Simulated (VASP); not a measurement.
# Spontaneous polarisation by Berry phases: mesh without the zone centre

Each of these inputs has this fault, where another one for the same material works. The last column compares the two results.

| Material | Functional | What happens |
|---|---|---|
| GaN, P6_3mc (no. 186) | LDA | stops |
| AlN, P6_3mc (no. 186) | PBE | stops |
| BaTiO₃, R3m (no. 160) | LDA | little changes: polarisation against the centrosymmetric parent within 0.01 C/m²; energy over the polar cell at the parent within 0.002 eV/atom |

VASP's message: «Your generating k-point grid is not commensurate with the symmetry of the lattice. This does not sit well in combination with the PEAD routines, sorry ... Suggested SOLUTIONS: ) If not already the case, use automatic k-point generation, ) and/or shift your grid to Gamma (G) (e.g. required for hexagonal, fcc, and fcc-orthorhombic lattices). ) and/or set KBLOWUP = .FALSE».

The input for GaN that works:

INCAR:
```
SYSTEM = GaN
PREC     = Accurate       ! precision mode
ENCUT    = 520            ! plane-wave cutoff, eV
EDIFF    = 1E-6           ! SCF threshold, eV
ISMEAR   = 0              ! smearing method
SIGMA    = 0.02           ! smearing width, eV
LREAL    = .FALSE.        ! projectors in reciprocal space
LASPH    = .TRUE.         ! aspherical terms in the spheres
ALGO     = Normal         ! electronic algorithm
NELM     = 120            ! most SCF steps
LWAVE    = .FALSE.        ! write WAVECAR
LCHARG   = .FALSE.        ! write CHGCAR
GGA      = CA             ! functional
LCALCPOL = .TRUE.       
DIPOL    = 0.127 0.213 0.319
KPAR     = 1             
```

KPOINTS:
```
Automatic mesh
0
Gamma
  8 8 4
  0 0 0
```

POSCAR.step1:
```
GaN
 1.0000000000000000
     3.1569102768417103    0.0000000000000000   -0.0000000000000000
    -1.5784551384208552    2.7339644971793238    0.0000000000000000
     0.0000000000000000   -0.0000000000000000    5.1467907527954004
 Ga  N
   2   2
Direct
  0.6666666667000030  0.3333333332999970  0.4375000000000001
  0.3333333332999971  0.6666666667000031  0.9375000000000001
  0.6666666667000030  0.3333333332999970  0.9375000000000001
  0.3333333332999971  0.6666666667000031  0.4374999999999999
```

POSCAR.step2:
```
GaN
 1.0000000000000000
     3.1569102768417103    0.0000000000000000   -0.0000000000000000
    -1.5784551384208552    2.7339644971793238    0.0000000000000000
     0.0000000000000000   -0.0000000000000000    5.1467907527954004
 Ga  N
   2   2
Direct
  0.6666666667000030  0.3333333332999970  0.4529504614651201
  0.3333333332999971  0.6666666667000031  0.9529504614651201
  0.6666666667000030  0.3333333332999970  0.9220495385348800
  0.3333333332999971  0.6666666667000031  0.4220495385348799
```

POSCAR.step3:
```
GaN
 1.0000000000000000
     3.1569102768417103    0.0000000000000000   -0.0000000000000000
    -1.5784551384208552    2.7339644971793238    0.0000000000000000
     0.0000000000000000   -0.0000000000000000    5.1467907527954004
 Ga  N
   2   2
Direct
  0.6666666667000030  0.3333333332999970  0.4684009229302401
  0.3333333332999971  0.6666666667000031  0.9684009229302402
  0.6666666667000030  0.3333333332999970  0.9065990770697600
  0.3333333332999971  0.6666666667000031  0.4065990770697597
```

POSCAR.step4:
```
GaN
 1.0000000000000000
     3.1569102768417103    0.0000000000000000   -0.0000000000000000
    -1.5784551384208552    2.7339644971793238    0.0000000000000000
     0.0000000000000000   -0.0000000000000000    5.1467907527954004
 Ga  N
   2   2
Direct
  0.6666666667000030  0.3333333332999970  0.4838513843953604
  0.3333333332999971  0.6666666667000031  0.9838513843953604
  0.6666666667000030  0.3333333332999970  0.8911486156046400
  0.3333333332999971  0.6666666667000031  0.3911486156046397
```

POSCAR.step5:
```
GaN
 1.0000000000000000
     3.1569102768417103    0.0000000000000000   -0.0000000000000000
    -1.5784551384208552    2.7339644971793238    0.0000000000000000
     0.0000000000000000   -0.0000000000000000    5.1467907527954004
 Ga  N
   2   2
Direct
  0.6666666667000030  0.3333333332999970  0.4993018458604804
  0.3333333332999971  0.6666666667000031  0.9993018458604804
  0.6666666667000030  0.3333333332999970  0.8756981541395198
  0.3333333332999971  0.6666666667000031  0.3756981541395196
```

Commands (each step's output is kept before the next begins):
```
cat potpaw_LDA.64/Ga_d/POTCAR potpaw_LDA.64/N/POTCAR > POTCAR
cp POSCAR.step1 POSCAR
mpirun -np 4 vasp_std > vasp.out
rm WAVECAR CHG
cp POSCAR.step2 POSCAR
mpirun -np 4 vasp_std > vasp.out
rm WAVECAR CHG
cp POSCAR.step3 POSCAR
mpirun -np 4 vasp_std > vasp.out
rm WAVECAR CHG
cp POSCAR.step4 POSCAR
mpirun -np 4 vasp_std > vasp.out
rm WAVECAR CHG
cp POSCAR.step5 POSCAR
mpirun -np 4 vasp_std > vasp.out
```

Changes against the working input:
```
(KPOINTS)
-Gamma
+Monkhorst-Pack
```
